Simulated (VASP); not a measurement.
Wanted: the native input for a VASP 6.6.1 run.

```
Task                   : single point
Functional             : PBE
Potentials or basis    : VASP PAW PBE potentials, release 64 (Pd, K_sv, C)
Cutoff                 : 520 eV
k mesh                 : 6 × 6 × 5
Occupations            : fermi-dirac, width 0.05 eV
Spin                   : no spin polarisation
Further INCAR settings : ALGO = Normal; EDIFF = 1e-07; NBANDS = 26
```

The structure of K2PdC2 lies in POSCAR:

```
K2PdC2
1.0
    5.1181840614      0.0000000000      0.0000000000
   -2.5590920307      4.4324774184      0.0000000000
    0.0000000000      0.0000000000      5.2581371800
Pd K C
1 2 2
Direct
    0.0091810000      0.0061670000     -0.0034610000
    0.3292870000      0.6621960000      0.2864590000
    0.6563020000      0.3317770000      0.7164510000
    0.0000950000      0.0008960000      0.3777250000
    0.0032120000      0.0044100000      0.6227580000
```

The cell comes from a database or a generator and needn't be the stable form of this composition.

The cell isn't the ideal one: atoms moved at random, drawn with an rms of 0.05 Å.

These files were run (other wordings do the same):

INCAR

```
PREC = Accurate ; ENCUT = 520
EDIFF = 1E-7 ; ISMEAR = -1
SIGMA = 0.05 ; LREAL = F
LASPH = T ; NELM = 80
ALGO = Normal ; ISIF = 2
LWAVE = F ; LCHARG = F
GGA = PE ; NBANDS = 26
```

KPOINTS

```
Automatic mesh
0
Gamma
  6 6 5
```

Potentials or basis: VASP PAW PBE potentials, release 64 (Pd, K_sv, C).

Launch:

```sh
$ cat potpaw_PBE.64/Pd/POTCAR potpaw_PBE.64/K_sv/POTCAR potpaw_PBE.64/C/POTCAR > POTCAR
$ mpirun -np 1 vasp_std > vasp.out
```

It gave:

- Pressure: 0.5 GPa
- Largest force: 1.509 eV/Å
- Band gap on the k mesh: 1.77 eV, indirect (least direct gap 1.78 eV)

Caveat: an odd mesh through Γ misses points on the zone boundary, where band edges often lie.

Wall time 5.4 min on 1 thread of Intel(R) Xeon(R) Platinum 8259CL CPU @ 2.50GHz (Skylake/Cascade Lake) (shared host), peak memory 0.43 GiB.
